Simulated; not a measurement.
This script for a convergence test of the k-point mesh of TaC, space group Fm-3m with the program through its Python package holds a mistake.

The script, `run_kconv.py`:
```python
"""k-point test for TaC."""

import dft as az
import matplotlib.pyplot as plt
from pymatgen.core import Lattice, Structure
from pymatgen.io.ase import AseAtomsAdaptor

pmg_structure = Structure(
    Lattice([(0.0, 2.223, 2.223), (2.223, 0.0, 2.223), (2.223, 2.223, 0.0)]),
    ["Ta", "C"],
    [
        (0.0, 0.0, 0.0),
        (0.5, 0.5, 0.5),
    ],
)
xtal = az.Crystal.from_ase(AseAtomsAdaptor.get_atoms(pmg_structure))

job = (
    xtal.calculation()
    .occupations("fixed")
    .basis(510)
    .functional(az.Functional.PBE)
    .scf(max_iterations=95)
)

rows = []
for value in [(3, 3, 3), (4, 4, 4), (5, 5, 5), (7, 7, 7), (9, 9, 9), (11, 11, 11)]:
    summary = job.kpoints(*value).run().report
    rows.append((value, summary["free_energy_ev"] / len(summary["lattice"]["sites"]), summary["n_iterations"], summary["n_kpoints"]))

print("        mesh   F/atom (eV)    iterations      k-points")
for row in rows:
    print(f"{str(row[0]):>12s}  {row[1]:12.5f}  {row[2]:12d}  {row[3]:12d}")

# differences from the last row
for row in rows[:-1]:
    shift = 1000 * (row[1] - rows[-1][1])
    print(f"{row[0]}: {shift:+.2f} meV/atom" + ("  (within 5 meV)" if abs(shift) < 5 else ""))
plt.figure(figsize=(4.5, 3))
plt.plot([str(row[0]) for row in rows], [1000 * (row[1] - rows[-1][1]) for row in rows], "o-")
plt.xlabel("mesh")
plt.ylabel("F - F(last) (meV/atom)")
plt.tight_layout()
plt.savefig("kconv.png", dpi=100)
```

`python run_kconv.py` gives:
```text
Traceback (most recent call last):
  File "run_kconv.py", line 28, in <module>
    summary = job.kpoints(*value).run().report
              ~~~~~~~~~~~~~~~~~~~~~~~^^
  ...
dft.RefusalError: inconsistent input (scf.occupations.method, magnetization): a σ = 0 step fill (method: fixed, or a smearing width below the step floor) cannot realise an odd electron count (17) without a locked total moment — the per-k integer fill puts the same N_el/2 bands in each spin channel; set magnetization.spin_polarized: true with magnetization.spin_locking.lock_magnetization: hard and an odd magnetization.initial_magnetization (the unpaired electron then fills one channel), or use a smearing method with a finite width, such as fermi_dirac
```
(Library frames cut from the traceback.)

Why does it end like this?

The fault: fixed occupations with an odd electron count and no spin, which leaves one band half filled. Mended:

```diff
--- before
+++ after
@@ -19,3 +19,3 @@
     xtal.calculation()
-    .occupations("fixed")
+    .occupations("cold", width=0.1)
     .basis(510)
```

The mended script runs so:

Running `python run_kconv.py` prints:
```text
        mesh   F/atom (eV)    iterations      k-points
   (3, 3, 3)   -5091.96019             5             4
   (4, 4, 4)   -5092.12477             5             8
   (5, 5, 5)   -5092.20295             4            10
   (7, 7, 7)   -5092.19196             5            20
   (9, 9, 9)   -5092.18378             5            35
(11, 11, 11)   -5092.18938             5            56
(3, 3, 3): +229.19 meV/atom
(4, 4, 4): +64.61 meV/atom
(5, 5, 5): -13.57 meV/atom
(7, 7, 7): -2.58 meV/atom  (within 5 meV)
(9, 9, 9): +5.60 meV/atom
```

Reading the output:
- No spin polarisation was allowed.
- Of the deposited cell: the entry's cell lengths or inner coordinates differ somewhat from later room-temperature determinations.
- A row within the bound is followed by one outside it, so the series isn't shown to be converged.
- Spin-orbit coupling, which matters for elements this heavy, is left out.
- The starting cell is as deposited in a crystallographic database; the results hold for this polymorph, which needn't be the stable one.
- Shifts are counted from the finest mesh, which is itself no proven limit.
- Wall time of the script: 5.5 s on 1 thread of Intel(R) Xeon(R) Processor @ 2.30GHz, with other jobs on the host, peak memory 0.56 GiB.
